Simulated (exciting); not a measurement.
Fitting the PBEsol energy curve of LaAs

```
La As
1.0
     0.00000    3.07550    3.07550
     3.07550    0.00000    3.07550
     3.07550    3.07550    0.00000
La As
1 1
Direct
  0.50000 0.50000 0.50000
  0.00000 0.00000 0.00000
```

The cell was scaled at fixed shape and fractions and run with exciting, all-electron LAPW+lo, shipped species files, valence relativity iora*; PBEsol, k mesh 8 × 8 × 8 on the cell of 2 atoms, fermi-dirac occupations of 0.05 eV, no spin polarisation, no spin-orbit coupling. Energies are those that the program minimises, any entropy of the smearing included. For a metal such a mesh isn't converged to the digits shown.

| V (Å³/atom) | energy over the lowest row (meV/atom) |
| --- | --- |
| 27.3448 | 11.62 |
| 27.9266 | 2.72 |
| 28.5084 | 0.00 |
| 29.0902 | 2.08 |
| 29.6720 | 9.43 |
| 30.2538 | ? |
| 30.8356 | 36.03 |

Question: Fit the third-order Birch-Murnaghan form, give V0, B0 and B′, and predict the energy left open.

Answer: With y = (V0/V)^(2/3), E = E0 + (9 V0 B0/16) [(y - 1)³ B′ + (y - 1)² (6 - 4y)]. Least squares through the rows shown give V0 = 28.5284 Å³/atom, E0 = -0.15 meV, B0 = 71.22 GPa (1 eV/Å³ = 160.218 GPa) and B′ = 4.26, with a largest miss of 0.15 meV, so B0 and B′ are loose. At V = 30.2538 the form with these constants gives 20.77 meV; the run gave 20.74 meV an atom.
